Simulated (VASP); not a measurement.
# TiS₂: molecular dynamics with a thermostat

TiS₂, P-3m1 (no. 164), 12 atoms in the cell. PBE, molecular dynamics; PAW potentials Ti, S (PBE set).

Ensemble: Nose-Hoover chain; Target temperature (K): 1000.

## Input

INCAR:
```
GGA = PE
PREC = Normal
ENCUT = 260
EDIFF = 1E-6
NELMIN = 4
NELM = 60
ALGO = Normal
LREAL = Auto
LASPH = True
ISMEAR = 0
SIGMA = 0.05
ISYM = 0
LWAVE = False
LCHARG = False
IBRION = 0
NSW = 60
POTIM = 2.0
TEBEG = 1000
ISIF = 2
RANDOM_SEED = 496570 0 0
MDALGO = 4
NHC_NCHAINS = 3
NHC_PERIOD = 30
KPAR = 2
```

KPOINTS:
```
k-points
0
Monkhorst-Pack
  2 2 2
```

POSCAR:
```
TiS2
1.0
    6.8240000000      0.0000000000      0.0000000000
   -3.4120000000      5.9097573554      0.0000000000
    0.0000000000      0.0000000000      5.6950000000
Ti S
4 8
Direct
    0.0000000000      0.0000000000      0.0000000000
    0.0000000000      0.5000000000      0.0000000000
    0.5000000000      0.0000000000      0.0000000000
    0.5000000000      0.5000000000      0.0000000000
    0.3333333334      0.1666666666      0.7500000000
    0.3333333334      0.6666666667      0.7500000000
    0.8333333333      0.1666666666      0.7500000000
    0.8333333333      0.6666666667      0.7500000000
    0.1666666666      0.3333333334      0.2500000000
    0.1666666666      0.8333333333      0.2500000000
    0.6666666667      0.3333333334      0.2500000000
    0.6666666666      0.8333333333      0.2500000000
```

Commands:
```
cat potpaw_PBE.64/Ti/POTCAR potpaw_PBE.64/S/POTCAR > POTCAR
mpirun -np 2 vasp_std > vasp.out
```

## Result

- Mean temperature (K): 609
- Rise of the mean potential energy above the start (meV/atom): 69.6
- Electronic steps per ionic step after the first: 4.5

Course of the run:

| Time (fs) | Temperature (K) | Potential energy less the first (meV/atom) |
|---|---|---|
| 2 | 1000 | 0.0 |
| 12 | 824 | 21.0 |
| 20 | 533 | 56.1 |
| 30 | 302 | 85.1 |
| 38 | 323 | 84.6 |
| 48 | 398 | 80.5 |
| 56 | 394 | 86.3 |
| 66 | 453 | 86.8 |
| 74 | 620 | 73.9 |
| 84 | 819 | 59.8 |
| 92 | 856 | 61.8 |
| 102 | 791 | 75.7 |
| 110 | 712 | 89.2 |
| 120 | 646 | 101.8 |

REPORT:
```
MDALGO =   4
           NHC_NCHAINS =   3
            NHC_PERIOD =    30
            NHC_NRESPA =    1
                NHC_NS =  1
               SCALING =       0
                 CNEXP =     9.000   14.000
           RANDOM_SEED =            496570                0                0

   original number of atomic DOF:         33
   number of independent constraints:      0
   number of active DOF:                  33

========================================
         MD step No.       1
========================================

  Atomic velocities initialized by STEP_tb

  >Nose-Hoover_chains
                       xs       vs(fs^-1)
   nhc_s>   0.15027013E-07   0.30050894E-07
   nhc_s>  -0.13889371E-03  -0.27779707E-03
   nhc_s>  -0.13888889E-03  -0.27773919E-03

  >Energies
                    E_tot             E_pot             E_kin               EPS                ES
   e_b>   -0.77711386E+02   -0.79133408E+02    0.14220224E+01    0.23935525E-04   -0.23894865E-04

  >Temperature
               T_sim     T_inst
   tmprt>   1000.000   1000.108

           RANDOM_SEED =            496570               72                0

[... steps left out ...]

========================================
         MD step No.      60
========================================

  >Nose-Hoover_chains
                       xs       vs(fs^-1)
   nhc_s>  -0.46503257E+00  -0.32757876E-02
   nhc_s>   0.18825371E+01   0.13563689E-01
   nhc_s>   0.81563383E+00   0.43284641E-01

  >Energies
                    E_tot             E_pot             E_kin               EPS                ES
   e_b>   -0.77709068E+02   -0.77911766E+02    0.91853810E+00    0.37407808E+00   -0.10899187E+01

  >Temperature
               T_sim     T_inst
   tmprt>   1000.000    646.008

           RANDOM_SEED =            496570               72                0
```

OSZICAR:
```
N       E                     dE             d eps       ncg     rms          rms(c)
DAV:   1     0.399657095014E+03    0.39966E+03   -0.16219E+04   944   0.838E+02
DAV:   2     0.223316794313E+01   -0.39742E+03   -0.38491E+03   976   0.251E+02
DAV:   3    -0.890176961160E+02   -0.91251E+02   -0.87236E+02  1304   0.113E+02
DAV:   4    -0.943533392445E+02   -0.53356E+01   -0.52840E+01  1112   0.319E+01
DAV:   5    -0.945456948747E+02   -0.19236E+00   -0.19225E+00  1157   0.625E+00    0.357E+01
DAV:   6    -0.831369313322E+02    0.11409E+02   -0.12729E+02  1190   0.496E+01    0.205E+01
DAV:   7    -0.807396738386E+02    0.23973E+01   -0.64666E+01  1245   0.469E+01    0.149E+01
DAV:   8    -0.791739196830E+02    0.15658E+01   -0.11726E+01  1336   0.186E+01    0.283E+00
DAV:   9    -0.791403411485E+02    0.33579E-01   -0.31677E-01  1288   0.303E+00    0.194E+00
DAV:  10    -0.791445142638E+02   -0.41731E-02   -0.27665E-02  1344   0.934E-01    0.126E+00
DAV:  11    -0.791343501955E+02    0.10164E-01   -0.63467E-02  1392   0.144E+00    0.539E-01
DAV:  12    -0.791335927589E+02    0.75744E-03   -0.14111E-02  1371   0.653E-01    0.197E-01
[... left out ...]
     58 T=   656. E= -.77703498E+02 F= -.77950193E+02 E0= -.77950193E+02  EK= 0.93912E+00 SP= -.11E+01 SK= 0.38E+00
     59 T=   647. E= -.77703220E+02 F= -.77925434E+02 E0= -.77925434E+02  EK= 0.92621E+00 SP= -.11E+01 SK= 0.38E+00
[... last step whole ...]
       N       E                     dE             d eps       ncg     rms          rms(c)
DAV:   1    -0.779117402560E+02    0.13694E-01   -0.13404E-04  1704   0.200E+00    0.370E-02
DAV:   2    -0.779117657756E+02   -0.25520E-04   -0.62513E-04   958   0.120E-01    0.379E-02
DAV:   3    -0.779117658982E+02   -0.12262E-06   -0.16011E-05  1296   0.217E-02    0.269E-02
DAV:   4    -0.779117658679E+02    0.30306E-07   -0.24233E-06   824   0.981E-03
     60 T=   646. E= -.77702980E+02 F= -.77911766E+02 E0= -.77911766E+02  EK= 0.92463E+00 SP= -.11E+01 SK= 0.37E+00
```

Limits: 120 fs of 12 atoms are too short for converged averages.

VASP 6.6.1 took 803 s on 2 cores (Intel Xeon Platinum 8259CL @ 2.50GHz (Skylake/Cascade Lake)), a shared host.
